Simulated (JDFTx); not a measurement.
# MoP (P-6m2) in JDFTx: equation of state

How stiff is MoP in PBEsol, and what volume does it want? The cell is scaled to several volumes.

All numbers are computed with JDFTx 1.7.0 (patched build); they aren't measurements. Logs are shortened: lines on timing, memory, paths and dates and some standing lists are left out, and cuts for length are marked. The log counts tension as positive stress, the text compression.

## 1. The structure

Symmetry: P-6m2, No. 187, hexagonal system. The conventional cell has a = 3.223 Å, b = 3.223 Å, c = 3.191 Å, α = 90.00°, β = 90.00°, γ = 120.00°. Mo (site symmetry -6m2) is surrounded by 6 P at 2.45 Å. P (site symmetry -6m2) has 6 Mo at 2.45 Å as nearest neighbours.

## 2. Equation of state, PBEsol, 13.49 Å³/atom (volume scaled by 0.94)

MoP.in

```
lattice \
    5.9662547127    -2.9831273563     0.0000000000 \
    0.0000000000     5.1669281467     0.0000000000 \
    0.0000000000     0.0000000000     5.9070179299
coords-type Lattice
ion Mo     0.0000000000     0.0000000000     0.0000000000 1
ion P      0.3333333333     0.6666666667     0.5000000000 1

ion-species pseudo/Mo.upf
ion-species pseudo/P.upf
elec-cutoff 40 320
elec-ex-corr gga-PBEsol
kpoint-folding 10 10 8
elec-smearing Fermi 0.0018374661
elec-n-bands 15
electronic-SCF nIterations 100 energyDiffThreshold 1e-09
electronic-minimize nIterations 30 energyDiffThreshold 1e-7
forces-output-coords Cartesian

dump-name run.$VAR
dump End Ecomponents EigStats BandEigs Kpoints Forces Stress ElecDensity Dtot KEdensity
```

Potentials or basis: PseudoDojo-SR-PBEsol-0.4.1-standard with smoothed tails.

Started as:

```bash
jdftx -c 1 -i MoP.in -o MoP.out
```

Log:

```text
*************** JDFTx 1.7.0 (patched build) ***************

Input parsed successfully to the following command list (including defaults):
[... the input with its defaults ...]

---------- Setting up symmetries ----------

Found 24 point-group symmetries of the bravais lattice
Found 12 space-group symmetries with basis
Applied RMS atom displacement 1.72231e-10 bohrs to make symmetries exact.

---------- Initializing the Grid ----------
R =
[      5.96625     -2.98313            0  ]
[            0      5.16693            0  ]
[            0            0      5.90702  ]
unit cell volume = 182.097
G =
[    1.05312   0.608019         -0  ]
[          0    1.21604          0  ]
[          0         -0    1.06368  ]
Minimum fftbox size, Smin = [  52  52  48  ]
Chosen fftbox size, S = [  54  54  48  ]

---------- Initializing tighter grid for wavefunction operations ----------
R =
[      5.96625     -2.98313            0  ]
[            0      5.16693            0  ]
[            0            0      5.90702  ]
unit cell volume = 182.097
G =
[    1.05312   0.608019         -0  ]
[          0    1.21604          0  ]
[          0         -0    1.06368  ]
Minimum fftbox size, Smin = [  36  36  36  ]
Chosen fftbox size, S = [  36  36  36  ]

---------- Exchange Correlation functional ----------
Initalized PBEsol GGA exchange.
Initalized PBEsol GGA correlation.

---------- Setting up pseudopotentials ----------
Width of ionic core gaussian charges (only for fluid interactions / plotting) set to 0

Reading pseudopotential file 'pseudo/Mo.upf':
  'Mo' pseudopotential, 'PBESOL' functional
  Generated using ONCVPSP code by D. R. Hamann
  14 valence electrons, 4 orbitals, 6 projectors, 1001 radial grid points, with lMax = 2
    4S    l: 0   occupation:  2.0   eigenvalue: -2.363064
    4P    l: 1   occupation:  6.0   eigenvalue: -1.413234
    4D    l: 2   occupation:  5.0   eigenvalue: -0.138516
    5S    l: 0   occupation:  1.0   eigenvalue: -0.151378
  Core radius for overlap checks: 1.35 bohrs.

Reading pseudopotential file 'pseudo/P.upf':
  'P' pseudopotential, 'PBESOL' functional
  Generated using ONCVPSP code by D. R. Hamann
  5 valence electrons, 2 orbitals, 6 projectors, 1001 radial grid points, with lMax = 2
    3S    l: 0   occupation:  2.0   eigenvalue: -0.511448
    3P    l: 1   occupation:  3.0   eigenvalue: -0.201377
  Core radius for overlap checks: 1.66 bohrs.

Initialized 2 species with 2 total atoms.

Folded 1 k-points by 10x10x8 to 800 k-points.

---------- Setting up k-points, bands, fillings ----------
Adding inversion symmetry to k-mesh for non-inversion-symmetric unit cell.
Reduced to 70 k-points under symmetry.
Computing the number of bands and number of electrons
Calculating initial fillings.
nElectrons:  19.000000   nBands: 15   nStates: 70

----- Setting up reduced wavefunction bases (one per k-point) -----
average nbasis = 2200.496 , ideal nbasis = 2200.323

---------- Setting up ewald sum ----------
Optimum gaussian width for ewald sums = 2.014525 bohr.
Real space sum over 1331 unit cells with max indices [  5  5  5  ]
Reciprocal space sum over 2197 terms with max indices [  6  6  6  ]

---------- Allocating electronic variables ----------
Initializing wave functions:  linear combination of atomic orbitals
Note: number of bands (15) exceeds available atomic orbitals (14)
Mo pseudo-atom occupations:   s ( 2 2 )  p ( 6 )  d ( 4 )
P pseudo-atom occupations:   s ( 2 )  p ( 3 )
	FillingsUpdate:  mu: +0.810203837  nElectrons: 19.000000
LCAOMinimize: Iter:   0  F: -74.9836171863605898  |grad|_K:  5.736e-03  alpha:  1.000e+00
	FillingsUpdate:  mu: +0.702794048  nElectrons: 19.000000
LCAOMinimize: Iter:   1  F: -75.0565942131854911  |grad|_K:  1.284e-03  alpha:  4.068e-01  linmin:  4.197e-01  cgtest: -1.088e+00
LCAOMinimize: 	Bad step direction: g.d > 0.
[... 10 lines of inner loops ...]
LCAOMinimize: Iter:   5  F: -75.0613244619595861  |grad|_K:  2.693e-06  alpha:  3.690e-01  linmin:  4.598e-04  cgtest: -2.640e-03
	FillingsUpdate:  mu: +0.721765767  nElectrons: 19.000000
LCAOMinimize: Iter:   6  F: -75.0613245004828400  |grad|_K:  2.882e-07  alpha:  6.747e-01  linmin: -1.166e-03  cgtest:  7.707e-03
LCAOMinimize: Converged (|Delta F|<1.000000e-06 for 2 iters).

-------- Electronic minimization -----------
Will mix electronic density at each iteration.
	FillingsUpdate:  mu: +0.721765767  nElectrons: 19.000000
	FillingsUpdate:  mu: +0.701451581  nElectrons: 19.000000
SCF: Cycle:  0   F: -75.160519826893818   dF: -9.920e-02   |Residual|: 9.387e-02   |deigs|: 1.406e-01
	FillingsUpdate:  mu: +0.684220147  nElectrons: 19.000000
SCF: Cycle:  1   F: -75.170870487647989   dF: -1.035e-02   |Residual|: 3.630e-02   |deigs|: 1.964e-02
	FillingsUpdate:  mu: +0.683790517  nElectrons: 19.000000
SCF: Cycle:  2   F: -75.171276245970063   dF: -4.058e-04   |Residual|: 1.584e-02   |deigs|: 1.487e-03
	FillingsUpdate:  mu: +0.682722462  nElectrons: 19.000000
SCF: Cycle:  3   F: -75.171320673732055   dF: -4.443e-05   |Residual|: 2.591e-03   |deigs|: 1.385e-03
	FillingsUpdate:  mu: +0.682917571  nElectrons: 19.000000
SCF: Cycle:  4   F: -75.171322337384495   dF: -1.664e-06   |Residual|: 4.104e-04   |deigs|: 2.589e-04
	FillingsUpdate:  mu: +0.682897295  nElectrons: 19.000000
SCF: Cycle:  5   F: -75.171322686700066   dF: -3.493e-07   |Residual|: 1.342e-04   |deigs|: 5.987e-05
	FillingsUpdate:  mu: +0.682897886  nElectrons: 19.000000
SCF: Cycle:  6   F: -75.171322759763967   dF: -7.306e-08   |Residual|: 3.068e-05   |deigs|: 5.010e-05
	FillingsUpdate:  mu: +0.682896764  nElectrons: 19.000000
SCF: Cycle:  7   F: -75.171322787986412   dF: -2.822e-08   |Residual|: 1.696e-05   |deigs|: 4.910e-05
	FillingsUpdate:  mu: +0.682897460  nElectrons: 19.000000
SCF: Cycle:  8   F: -75.171322794717980   dF: -6.732e-09   |Residual|: 7.043e-06   |deigs|: 2.778e-05
	FillingsUpdate:  mu: +0.682896697  nElectrons: 19.000000
SCF: Cycle:  9   F: -75.171322797731946   dF: -3.014e-09   |Residual|: 3.684e-06   |deigs|: 4.048e-05
	FillingsUpdate:  mu: +0.682897001  nElectrons: 19.000000
SCF: Cycle: 10   F: -75.171322798426147   dF: -6.942e-10   |Residual|: 2.170e-06   |deigs|: 1.916e-05
	FillingsUpdate:  mu: +0.682896931  nElectrons: 19.000000
SCF: Cycle: 11   F: -75.171322798797945   dF: -3.718e-10   |Residual|: 1.449e-06   |deigs|: 2.577e-05
SCF: Converged (|Delta E|<1.000000e-09 for 2 iters).

Setting wave functions to eigenvectors of Hamiltonian

# Stress tensor in Cartesian coordinates [Eh/a0^3]:
[ -0.000385823            0            0  ]
[            0 -0.000385823            0  ]
[            0            0 -0.000483157  ]

# Ionic positions in lattice coordinates:
ion Mo  -0.000000000016667   0.000000000016667   0.000000000000000 1
ion P   0.333333333316667   0.666666666683333   0.500000000000000 1

# Forces in Cartesian coordinates:
force Mo  -0.000000000000000   0.000000000000000   0.000000000000000 1
force P   0.000000000000000  -0.000000000000000   0.000000000000000 1

# Energy components:
   Eewald =      -64.5260536320563460
       EH =       11.9586158972474621
     Eloc =      -46.9876799595160008
      Enl =        9.5832761080153048
      Exc =      -12.4638719432748495
 Exc_core =        2.0809073774954072
       KE =       25.1836166809949020
-------------------------------------
     Etot =      -75.1711894710941237
       TS =        0.0001333277038154
-------------------------------------
        F =      -75.1713227987979451

IonicMinimize: Iter:   0  F: -75.171322798797945  |grad|_K:  0.000e+00
IonicMinimize: Converged (|grad|_K<1.000000e-04).

#--- Lowdin population analysis ---
# oxidation-state Mo -0.079
# oxidation-state P +0.232

Dumping 'run.eigStats' ...
	eMin: -1.560551 at state 0 ( [ +0.000000 +0.000000 +0.000000 ] spin 0 )
	HOMO: +0.680189 at state 18 ( [ +0.000000 +0.300000 +0.375000 ] spin 0 )
	mu  : +0.682897
	LUMO: +0.684274 at state 19 ( [ +0.000000 +0.300000 +0.500000 ] spin 0 )
	eMax: +1.101176 at state 65 ( [ +0.300000 +0.300000 +0.000000 ] spin 0 )
	HOMO-LUMO gap: +0.004085
	Optical gap  : +0.033272 at state 65 ( [ +0.300000 +0.300000 +0.000000 ] spin 0 )
Done!
[note: the HOMO, LUMO and gaps printed at the end count levels as full or empty at half filling, so they show a gap where a level is partly filled]
```

Wall time 54 s (1 thread of Intel Xeon 6975P-C (Granite Rapids), shared host); peak memory 0.18 GiB.

What came out:

| Item | Value |
| --- | --- |
| Free energy | -2045.5159 eV |
| Pressure | 12.3 GPa |
| Band gap on the k mesh | none (metal or under the smearing width) |

## 3. Equation of state, PBEsol, 13.78 Å³/atom (volume scaled by 0.96)

MoP.in, as its differences from that of step 2:

```diff
@@ -1,5 +1,5 @@
 lattice \
-    5.9662547127    -2.9831273563     0.0000000000 \
-    0.0000000000     5.1669281467     0.0000000000 \
-    0.0000000000     0.0000000000     5.9070179299
+    6.0082719752    -3.0041359876     0.0000000000 \
+    0.0000000000     5.2033161634     0.0000000000 \
+    0.0000000000     0.0000000000     5.9486180184
 coords-type Lattice
```

Potentials or basis: PseudoDojo-SR-PBEsol-0.4.1-standard with smoothed tails.

Started as:

```bash
jdftx -c 1 -i MoP.in -o MoP.out
```

Run time: 53 s. Hardware: 1 thread of Intel Xeon 6975P-C (Granite Rapids), shared host; peak memory 0.18 GiB.

It converged, with:

```yaml
Free_energy: -2045.5493 eV
Pressure: 6.4 GPa
Band_gap_on_the_k_mesh: none (metal or under the smearing width)
```

## 4. Equation of state, PBEsol, 14.07 Å³/atom (volume scaled by 0.98)

MoP.in, as its differences from that of step 3:

```diff
@@ -1,5 +1,5 @@
 lattice \
-    6.0082719752    -3.0041359876     0.0000000000 \
-    0.0000000000     5.2033161634     0.0000000000 \
-    0.0000000000     0.0000000000     5.9486180184
+    6.0497096431    -3.0248548216     0.0000000000 \
+    0.0000000000     5.2392022366     0.0000000000 \
+    0.0000000000     0.0000000000     5.9896442666
 coords-type Lattice
```

Started as:

```bash
jdftx -c 1 -i MoP.in -o MoP.out
```

Wall time 54 s (1 thread of Intel Xeon 6975P-C (Granite Rapids), shared host); peak memory 0.18 GiB.

The run converged. Its results:

```
Free energy            : -2045.5625 eV
Pressure               : 1.1 GPa
Band gap on the k mesh : none (metal or under the smearing width)
```

(Part 1 of 2 ends here.)
